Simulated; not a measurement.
## BW$_{2}$: a prediction, then the measurements

Method: DFT PBE, scalar-relativistic, plane waves, PAW.

Cutoff 420 eV; k points 10×10×10 on the computed 6-atom cell (Γ-centred); Gaussian smearing, width 0.10 eV; no spin polarisation.

Relaxed structure:

```xyz
6
Lattice="-2.7898 2.7898 2.3956 2.7898 -2.7898 2.3956 2.7898 2.7898 -2.3956" Properties=species:S:1:pos:R:3 pbc="T T T"
B     0.0000    0.0000    1.1978
B     0.0000    0.0000    3.5934
W     0.9492    3.7390    0.0000
W     1.8405    0.9492    0.0000
W     1.8405   -0.9492    2.3956
W     0.9492    1.8405    2.3956
```

| Item | Value |
| --- | --- |
| Space group | I4/mcm (No. 140) |
| Volume per atom | 12.43 Å³ |
| Formation energy from the elements' standard states (uncorrected) | -0.263 eV/atom |
| Kohn–Sham band gap | none (metal) |
| Density of states at the Fermi level | 3.6 states/eV per cell |
| Orbital (Löwdin) character within 0.5 eV of the Fermi level | W 5d 88 % |
| Bader charge by site (e) | B (2 in the cell) -0.98, W (4 in the cell) 0.49 |

Spin-orbit coupling is left out, which matters for the bands of heavy elements.

**Against measurements.**

Measured lattice constant a of BW2: 5.564 Å (a printed reference work (data compilation, original work of 1947)). This calculation gives 5.580 Å (+0.3 %). Against the measured lattice constant c of BW2, 4.74 Å (a printed reference work (data compilation, original work of 1947)), the calculated 4.791 Å is off by +1.1 %. The calculation is for 0 K without zero-point motion.

It was relaxed from a cell as deposited in COD. Löwdin shares on free-atom orbitals overweight diffuse shells.

Wall-clock times with 6 atoms in the input, where recorded: PBE cell relaxation, 3.2 min; PBE single point, 4.9 min. They ran on one thread of Intel Xeon at 2.5 GHz (Skylake/Cascade Lake). Launch command: `dft run input.yaml --threads 1 --pin off --max-ram 2560MiB --backend cpu --events-out ev --progress --plain --runs-dir out`. Each time covers all that its run computed. The hosts were shared with other jobs. The program was a development build.
